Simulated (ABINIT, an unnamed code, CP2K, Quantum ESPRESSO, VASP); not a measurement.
One calculation of SiO2, 5 ways

```
CELL_PARAMETERS angstrom
4.91656 0.00000 0.00000
-2.45828 4.25786 0.00000
0.00000 0.00000 5.43163
ATOMIC_POSITIONS crystal
Si 0.46880 0.00000 0.66667
Si 0.53120 0.53120 0.00000
Si 0.00000 0.46880 0.33333
O 0.73144 0.14454 0.45218
O 0.85546 0.58690 0.11885
O 0.41310 0.26856 0.78551
O 0.26856 0.41310 0.21449
O 0.58690 0.85546 0.88115
O 0.14454 0.73144 0.54782
```

The cell comes from a database or a generator and needn't be the stable form of this composition.

Alike in all runs: task single point; functional PBE; k mesh 6 × 6 × 5; occupations fermi-dirac, width 0.05 eV; no spin polarisation; no spin-orbit coupling. Pressure is positive in compression and, in plane waves, holds the error of the finite cutoff.

| program and potentials | plane-wave cutoff (eV) | notes | pressure (GPa) | largest force (eV/Å) |
| --- | --- | --- | --- | --- |
| CP2K, POTENTIAL_UZH Si GTH-PBE-q4, O GTH-PBE-q6; TZVP-MOLOPT-PBE-GTH basis | - | atomic basis | 5.04 | 0.268 |
| ABINIT, JTH PAW PBE v2.0 | 626 | - | 3.59 | 0.144 |
| VASP, PBE PAW files O, Si, 520 eV | 520 | - | 5.72 | 0.280 |
| unnamed code, all-electron LAPW, scalar-relativistic | - | - | 5.55 | 0.284 |
| Quantum ESPRESSO, SSSP 1.3 efficiency PBE | 748 | - | ? | ? |

**Question.** Estimate from the other rows what the run with Quantum ESPRESSO, SSSP 1.3 efficiency PBE gave.

**Answer.** Pressure 6.00 GPa; largest force 0.313 eV/Å. The other rows, which needn't bracket it: pressure 3.59 to 5.72; largest force 0.144 to 0.284.

How long it took:

|  | CP2K | ABINIT | VASP | unnamed code | Quantum ESPRESSO |
| --- | --- | --- | --- | --- | --- |
| wall time | - | - | - | 36 s | - |
| run on | 1 thread | 1 thread | 1 core | 8 threads | 1 thread |
| processor | Arm Neoverse V2 | Intel Xeon Platinum 8488C (Sapphire Rapids) | Intel Xeon Platinum 8375C (Ice Lake) | AMD EPYC 7R43 (Zen 3) | Arm Neoverse V1 |
| launch command | `OMP_NUM_THREADS=1 cp2k.psmp -i sio2_scf.inp -o sio2_scf.out` | `abinit run.abi > log 2>&1` | `mpirun -np 1 vasp_std > vasp.out` | `dft run input.yaml --threads 8 --pin off --max-ram 24576MiB --backend cpu --events-out ev --progress --plain --runs-dir out` | `OMP_NUM_THREADS=1 pw.x -in pw.in > pw.out` |

Each run was timed once on a host shared with other jobs, which can slow it. A time includes anything else that the run computed. The unnamed code was a development build. The version of Quantum ESPRESSO was 7.5.
